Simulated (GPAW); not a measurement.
Sb:

```
Sb
1.0
     3.35453    0.00000    0.00000
    -1.67727    2.90511    0.00000
     0.00000    0.00000    5.47016
Sb
2
Direct
  0.66667 0.33333 0.75000
  0.33333 0.66667 0.25000
```

This isn't the form of Sb at room conditions, which is rhombohedral.

```yaml
Program: GPAW 26.7.0
Task: relaxation of cell and atoms
Functional: PBEsol
Dispersion: D3
Potentials_or_basis: PAW data sets generated in the run's folder for this functional
Cutoff: 600 eV
Basis: pw
k_mesh: 7 × 7 × 4
Occupations: fermi-dirac, width 0.05 eV
Spin: no spin polarisation
```

At the start: pressure -3.0 GPa; volume 26.65 Å³/atom.

Question: Where does the relaxation end?

Answer: Over 7 steps the energy falls by 13.5 meV/atom and the volume is 25.44 Å³/atom (-4.5 %); space group P6_3/mmc (No. 194, to 0.05 Å).

The path:
```tsv
step	energy change (eV)	largest force (eV/Å)	pressure (GPa)	volume (Å³)
1	0.0000	0.0000	-3.03	53.31
2	-0.0102	0.0000	-2.40	52.73
3	-0.0266	0.0000	0.23	50.68
4	-0.0268	0.0000	0.05	50.81
5	-0.0269	0.0000	-0.04	50.88
6	-0.0271	0.0000	-0.10	50.92
7	-0.0271	0.0000	-0.05	50.89
```

Final structure:
```yaml
crystal:
  lattice:
    - [3.31865, 0.00000, 0.00000]
    - [-1.65932, 2.87403, 0.00000]
    - [0.00000, 0.00000, 5.33522]
  atoms:
    - { symbol: Sb, position: [0.66667, 0.33333, 0.75000] }
    - { symbol: Sb, position: [0.33333, 0.66667, 0.25000] }
```

Caveat: the real-space grid changes only in steps as the cell moves; pairwise dispersion overbinds metals, which lowers pressure and volume.

Timing: the PBEsol+D3 cell relaxation behind this (2 atoms in its input) took 1.8 min of wall time on one thread of Arm Neoverse V1. The host was shared, so the time is rough.
